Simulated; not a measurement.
## Structure relaxation of MgCu2O3

Theory: DFT PBE, scalar-relativistic, plane waves, PAW.

The start is a database structure of MgCu2O3, space group P4/mmm (No. 123).

The final relaxation ran on this input, with the default PAW datasets:

```yaml
crystal:
  lattice:
    - [4.226549, 0.0, 0.0]
    - [0.0, 4.226549, 0.0]
    - [0.0, 0.0, 3.85437]
  atoms:
    - { symbol: Mg, position: [0.0, 0.0, 0.0] }
    - { symbol: Cu, position: [0.0, 0.5, 0.5], spin: 0.12 }
    - { symbol: Cu, position: [0.5, 0.0, 0.5], spin: 0.12 }
    - { symbol: O, position: [0.0, 0.5, 0.0], spin: 0.11 }
    - { symbol: O, position: [0.5, 0.0, 0.0], spin: 0.11 }
    - { symbol: O, position: [0.0, 0.0, 0.5] }
basis:
  ecutwfc: 420
kpoints:
  mp_grid: { grid: [10, 10, 10] }
hamiltonian:
  xc: pbe
scf:
  occupations: { method: gaussian, width: 0.1 }
output:
  forces: true
  stress: true
  eigenvalues: true
  populations: true
magnetization:
  spin_polarized: true
relax:
  adjacent_minimum: "off"
  f_tol: 0.01
  max_steps: 80
  cell: { stress_tol: 0.05 }
```

Launched as:

```bash
dft run input.yaml --threads 1 --pin off --max-ram 2560MiB --backend cpu --events-out ev --progress --plain --runs-dir out
```

The run took 9.2 min on 1 thread of Arm Neoverse V1, with other jobs on the host, peak memory 0.7 GiB.

End of the output:

```
SCF converged after 5 iterations
Magnetization: 0.1814 μB (33.0907 up, 32.9093 down)
Absolute magnetization: 0.1946 μB (∫|ρ↑−ρ↓|, with the PAW one-centre terms)
Spin contamination: 0.0045 ħ² per cell (⟨S²⟩ above its minimum at these occupations)
Per-site moments (μB) at R_I (Å): [(-0.000280, 0.794392), (0.034989, 0.794392), (0.034989, 0.794392), (0.048276, 0.794392), (0.048276, 0.794392), (0.006153, 0.794392)]
Free energy (F): -16875.325568 eV
Harris-Foulkes:  -16875.325568 eV  (|F-HF|=4.00e-11)
Internal energy: -16875.304829 eV  (E = F + TS)
E sigma→0 (E₀):  -16875.315199 eV
Entropy (-TS):   -0.020739 eV (-3.457 meV/atom)
Fermi energy:    8.285153 eV
--- Per-component energies (eV) ---
  E_band       = -1324.997654
  E_kinetic    = 1195.419868
  E_local      = -12866.809285  (includes V_loc(G=0)·N_el)
  E_nonlocal   = 1023.618376
  E_hartree    = 5453.504200
  E_xc         = -426.833126
  E_vxc        = -547.435226  (∫ρ·V_xc dr)
  E_paw        = -4091.685564  (= ΣΔE_a)
  E_vpaw       = -1036.807185  (= ΣTr[D̂ρ^β])
  E_aug_tail   = 0.007742  (compensation charges beyond the density's cutoff)
  E_ewald      = -7162.527040
  E_smearing   = -0.020739  (= −TS)
  E_closure    =  0.000000  (closes the sum)
  Σ components = -16875.325568   (vs F -16875.325568, Δ=0.00e0)
--- Forces (eV/Å), atoms counted from 1 ---
  atom   1  Mg     0.00000000     0.00000000     0.00000000
  atom   2  Cu     0.00000000     0.00000000     0.00000000
  atom   3  Cu     0.00000000     0.00000000     0.00000000
  atom   4  O      0.00000000     0.00000000     0.00000000
  atom   5  O      0.00000000     0.00000000     0.00000000
  atom   6  O      0.00000000     0.00000000     0.00000000
  max |Σ_I F_I| component: 1.26e-29 eV/Å
--- Stress (GPa, compression-positive) ---
        0.005036       0.000000       0.000000
        0.000000       0.005036       0.000000
        0.000000       0.000000       0.000899
  P = ⅓ Tr σ = 0.0037 GPa (0.037 kbar)
  k-point 0 ↑: bands = ["-103.9621", "-103.9615", "-64.5810", "-61.5267", "-61.5257", "-61.3344", "-61.3344", "-61.1535", "-61.1535", "-31.3771", "-31.3327", "-31.3327", "-10.6434", "-8.8976", "-8.5973", "3.2069", "3.2069", "3.3283", "5.3714", "5.4795", "5.5834", "5.7776", "5.7776", "5.9963", "6.1690", "6.1690", "6.2189", "6.2189", "6.2933", "6.5198", "6.6598", "6.6695", "7.1641", "7.1641", "9.7661", "15.6505", "17.0694", "17.0694", "17.1958", "19.2436"]
  k-point 1 ↑: bands = ["-103.9622", "-103.9615", "-64.5810", "-61.5267", "-61.5257", "-61.3344", "-61.3344", "-61.1535", "-61.1535", "-31.3779", "-31.3327", "-31.3327", "-10.6102", "-8.9012", "-8.5735", "3.2300", "3.2374", "3.2374", "4.8994", "5.4650", "5.4970", "5.4970", "5.5858", "5.6074", "6.0232", "6.0232", "6.3282", "6.5003", "6.5003", "6.6696", "6.7083", "7.0187", "7.3254", "7.3254", "10.1423", "15.8826", "16.9320", "16.9320", "17.2377", "18.9384"]
  k-point 2 ↑: bands = ["-103.9622", "-103.9615", "-64.5810", "-61.5267", "-61.5257", "-61.3344", "-61.3344", "-61.1535", "-61.1535", "-31.3802", "-31.3326", "-31.3326", "-10.5193", "-8.9142", "-8.5100", "2.9778", "3.3293", "3.3293", "4.1366", "4.9417", "5.0798", "5.0798", "5.5256", "5.5922", "5.7723", "5.7723", "6.3393", "6.6699", "6.8656", "6.8757", "6.8757", "7.5627", "7.6522", "7.6522", "11.0454", "16.5377", "16.5958", "16.5958", "17.1278", "18.6803"]
  k-point 125 ↓: bands = ["-103.9164", "-103.9164", "-64.5814", "-61.4657", "-61.4657", "-61.3071", "-61.2986", "-61.1171", "-61.1094", "-31.3859", "-31.3347", "-31.3347", "-10.0364", "-8.5039", "-8.5039", "1.7749", "1.7749", "1.8298", "3.2317", "3.2317", "4.2267", "5.1410", "5.6852", "6.0309", "6.0309", "6.1742", "7.0279", "7.0279", "7.2070", "7.7109", "7.9724", "8.7518", "9.7043", "9.7043", "10.4310", "15.4682", "17.1102", "17.1102", "17.2327", "17.2327"]
--- Relaxed structure (5 steps of the walk, 5 accepted, 2 SCFs on fresh bases) ---
  F+E_penalty+E_count = -16875.32556817 eV   max|allowed force component| = 1.053e-29 eV/Å   (the final SCF, on the basis selected at the relaxed cell)
  cell:  # Å, volume = 69.3630 Å³
    - [4.243686, 0.000000, 0.0]
    - [0.000000, 4.243686, 0.0]
    - [0.0, 0.0, 3.851599]
  atoms:
    - { symbol: Mg, position: [0.000000, 0.000000, 0.0] }
    - { symbol: Cu, position: [0.000000, 0.5, 0.500000] }
    - { symbol: Cu, position: [0.5, 0.000000, 0.500000] }
    - { symbol: O, position: [0.000000, 0.5, 0.0] }
    - { symbol: O, position: [0.5, 0.000000, 0.0] }
    - { symbol: O, position: [0.000000, 0.000000, 0.500000] }
--- Löwdin populations: 6 sites ---
  site symbol q [e]    m [muB]
     0     Mg      8.4178    -0.0009
     1     Cu     18.0447     0.0301
     2     Cu     18.0447     0.0301
     3      O      7.0325     0.0585
     4      O      7.0325     0.0585
     5      O      7.0621     0.0077
  spilling = 0.005540 (of n_electrons = 66.000000)
```

Total energies depend on the potentials used, so only differences within one code and one set of settings carry meaning.

The result has space group P4/mmm (No. 123). Around Mg lie 2 O at 1.93 Å and 4 O at 2.12 Å; around Cu lie 2 O at 1.93 Å and 2 O at 2.12 Å; O on Wyckoff site f (2 atoms of the primitive cell) is coordinated by 2 Cu at 1.93 Å and 2 Mg at 2.12 Å; O on Wyckoff site b (1 atom of the primitive cell) has 2 Mg at 1.93 Å and 4 Cu at 2.12 Å.

Against the elements it lies at -1.04 eV/atom. Energies over the elements count from the elements' standard structures at the same level (O₂ as a molecule), with no empirical corrections.

The k mesh leaves about 4 meV/atom of noise in metals.

A structure relaxed within its symmetry needn't be a true minimum.